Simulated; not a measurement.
Wanted: the native input for a run.

- Task: relaxation of cell and atoms
- Functional: PBEsol
- Potentials or basis: built-in PAW
- Cutoff: 420 eV (not typed: the program's choice for these potentials)
- k mesh: 7 × 7 × 7
- Occupations: fermi-dirac, width 0.05 eV
- Spin: no spin polarisation

Crystal: TlBiSe2.

```
Bi Tl Se
1.0
     2.14116    1.23620    7.58498
    -2.14116    1.23620    7.58498
     0.00000   -2.47240    7.58498
Bi Tl Se
1 1 2
Direct
  0.00000 0.00000 0.00000
  0.50000 0.50000 0.50000
  0.26120 0.26120 0.26120
  0.73880 0.73880 0.73880
```

The cell comes from a database or a generator and needn't be the stable form of this composition.

These files were run (other wordings do the same):

input.yaml

```yaml
crystal:
  lattice:
    - [2.1411642013, 1.236201728, 7.58498069]
    - [-2.1411642013, 1.236201728, 7.58498069]
    - [0.0, -2.472403456, 7.58498069]
  atoms:
    - { symbol: Bi, position: [0.0, 0.0, 0.0] }
    - { symbol: Tl, position: [0.5, 0.5, 0.5] }
    - { symbol: Se, position: [0.26119637, 0.26119637, 0.26119637] }
    - { symbol: Se, position: [0.73880363, 0.73880363, 0.73880363] }
hamiltonian:
  xc: pbesol
  pseudopotentials: { kind: paw }
kpoints:
  mp_grid: { grid: [7, 7, 7] }
scf:
  occupations: { method: fermi_dirac, width: 0.05 }
output:
  forces: true
  stress: true
relax:
  f_tol: 0.01
  max_steps: 40
  cell: { stress_tol: 0.05 }
```

Potentials or basis: built-in PAW.

Run with:

```console
$ dft run input.yaml --threads 2 --pin off --max-ram 5120MiB --backend cpu --events-out ev --progress --plain --runs-dir out
```

Results of the run:

```yaml
Relaxed_volume: 28.74 Å³/atom
Relaxed_cell: a = 7.782 Å, b = 7.782 Å, c = 7.782 Å, α = 31.61°, β = 31.61°, γ = 31.61°
Space_group_after_relaxing_to_0.05_Å: R-3m (No. 166)
Energy_gained_by_relaxing: 8.0 meV/atom
Ionic_steps: 6
Pressure_after_relaxing: 0.0 GPa
```

Caveat: the plane-wave basis is chosen anew once the cell has moved, so the energies of steps on either side of that aren't comparable; the PAW data sets come from PBE, with cores solved anew for the run's functional, which leaves a small shift of forces and pressure.

Wall time 24 s on 2 threads of Arm Neoverse V2 (shared host), peak memory 0.51 GiB.
